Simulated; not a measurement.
**Ta2C: equation of state with PBE**

Crystal: Ta2C.

```xyz
3
Lattice="3.1059 0.0000 0.0000 -1.5530 2.6898 0.0000 0.0000 0.0000 4.9464" Properties=species:S:1:pos:R:3 pbc="T T T"
Ta    1.5530    0.8966    3.6999
Ta    0.0000    1.7932    1.2465
C     0.0000    0.0000    0.0000
```

```json
{
  "Program": "unnamed code",
  "Task": "equation of state",
  "Functional": "PBE",
  "Potentials or basis": "built-in PAW",
  "Cutoff": "420 eV",
  "Density cutoff": "1680 eV",
  "k mesh": "10 × 10 × 6",
  "Occupations": "fermi-dirac, width 0.05 eV",
  "Spin": "no spin polarisation"
}
```

- Equilibrium volume: 13.97 Å³/atom
- Bulk modulus at fixed shape and positions: 274 GPa
- Pressure derivative of the bulk modulus: 4.1

Energy against volume, from the lowest point:
```csv
volume (Å³/atom),energy (meV/atom)
12.948,72.80
13.223,37.37
13.499,14.20
13.774,2.10
14.050,0.00
14.325,6.94
14.601,22.04
```

All runs of the series together: 6.5 s on 2 threads of Intel(R) Xeon(R) 6975P-C (Granite Rapids), on a shared host.

Caveat: the cell was scaled at fixed shape and fractional positions, which overstates the stiffness of a crystal with free parameters, most of all of layers and chains. The run has no spin-orbit coupling, so splittings on Ta are missing.
